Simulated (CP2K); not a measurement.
Here is a CP2K 2026.2 calculation.

tic_scf.inp

```
&GLOBAL
  PROJECT tic_scf
  RUN_TYPE ENERGY_FORCE
  PRINT_LEVEL LOW
&END GLOBAL
&FORCE_EVAL
  METHOD QS
  STRESS_TENSOR ANALYTICAL
  &DFT
    BASIS_SET_FILE_NAME BASIS_MOLOPT_UZH
    POTENTIAL_FILE_NAME POTENTIAL_UZH
    &MGRID
      CUTOFF 675
      REL_CUTOFF 60
      NGRIDS 4
    &END MGRID
    &QS
      METHOD GPW
      EPS_DEFAULT 1.0E-9
    &END QS
    &KPOINTS
      SCHEME MONKHORST-PACK 11 11 11
      GAMMA_CENTERED T
      SYMMETRY T
      SYMMETRY_BACKEND SPGLIB
    &END KPOINTS
    &SCF
      SCF_GUESS ATOMIC
      EPS_SCF 1.0E-6
      MAX_SCF 100
      ADDED_MOS 13
      CHOLESKY OFF
      EPS_EIGVAL 1.0E-7
      &DIAGONALIZATION ON
        ALGORITHM STANDARD
      &END DIAGONALIZATION
      &MIXING ON
        METHOD BROYDEN_MIXING
        ALPHA 0.4
        BETA 1.5
        NBUFFER 8
      &END MIXING
      &SMEAR ON
        METHOD FERMI_DIRAC
        ELECTRONIC_TEMPERATURE 580.23
      &END SMEAR
    &END SCF
    &XC
      &XC_FUNCTIONAL
        &MGGA_X_R2SCAN
        &END MGGA_X_R2SCAN
        &MGGA_C_R2SCAN
        &END MGGA_C_R2SCAN
      &END XC_FUNCTIONAL
      &VDW_POTENTIAL
        POTENTIAL_TYPE NON_LOCAL
        &NON_LOCAL
          TYPE RVV10
          PARAMETERS 11.95 0.0093
          KERNEL_FILE_NAME rVV10_kernel_table.dat
          CUTOFF 300
        &END NON_LOCAL
      &END VDW_POTENTIAL
    &END XC
    &PRINT
      &KPOINTS ON
      &END KPOINTS
      &MULLIKEN ON
      &END MULLIKEN
      &MO ON
        ENERGIES T
        OCCUPATION_NUMBERS T
        &EACH
          QS_SCF 0
        &END EACH
        ADD_LAST NUMERIC
      &END MO
      &LOWDIN ON
      &END LOWDIN
      &HIRSHFELD ON
        SHAPE_FUNCTION DENSITY
      &END HIRSHFELD
    &END PRINT
  &END DFT
  &SUBSYS
    &CELL
      ABC 3.0627889610 3.0627889610 3.0627889610
      ALPHA_BETA_GAMMA 59.9999999997 60.0000000005 60.0000000004
      PERIODIC XYZ
    &END CELL
    &COORD
      Ti  0.0000000000 0.0000000000 0.0000000000
      C   3.0627889610 1.7683020311 1.2503783574
    &END COORD
    &KIND Ti
      BASIS_SET TZVP-MOLOPT-SCAN-GTH-q12
      POTENTIAL GTH-SCAN-q12
    &END KIND
    &KIND C
      BASIS_SET TZVP-MOLOPT-SCAN-GTH-q4
      POTENTIAL GTH-SCAN-q4
    &END KIND
    &PRINT
      &ATOMIC_COORDINATES ON
      &END ATOMIC_COORDINATES
      &CELL ON
      &END CELL
      &SYMMETRY ON
      &END SYMMETRY
    &END PRINT
  &END SUBSYS
  &PRINT
    &FORCES ON
    &END FORCES
    &STRESS_TENSOR ON
    &END STRESS_TENSOR
  &END PRINT
&END FORCE_EVAL
```

Potentials or basis: POTENTIAL_UZH Ti GTH-SCAN-q12, C GTH-SCAN-q4; TZVP-MOLOPT-SCAN-GTH basis.

Command:

```bash
$ OMP_NUM_THREADS=1 cp2k.psmp -i tic_scf.inp -o tic_scf.out
```

Problem. Predict the pressure.

Solution. -0.8 GPa.

Problem. Estimate the band gap on the k mesh.

Solution. None (metal or under the smearing width).

Problem. What does it give for the Hirshfeld charges?

Solution. Ti +0.31; C -0.31 e.

Caveat: the basis of atomic orbitals isn't converged, which shifts pressures, moduli and gaps; pairwise dispersion overbinds metals, which lowers pressure and volume.

The CP2K run behind this (2 atoms in its input) needed 5.4 min of wall time on one thread of Arm Neoverse V1. The host was shared, so the time is rough.
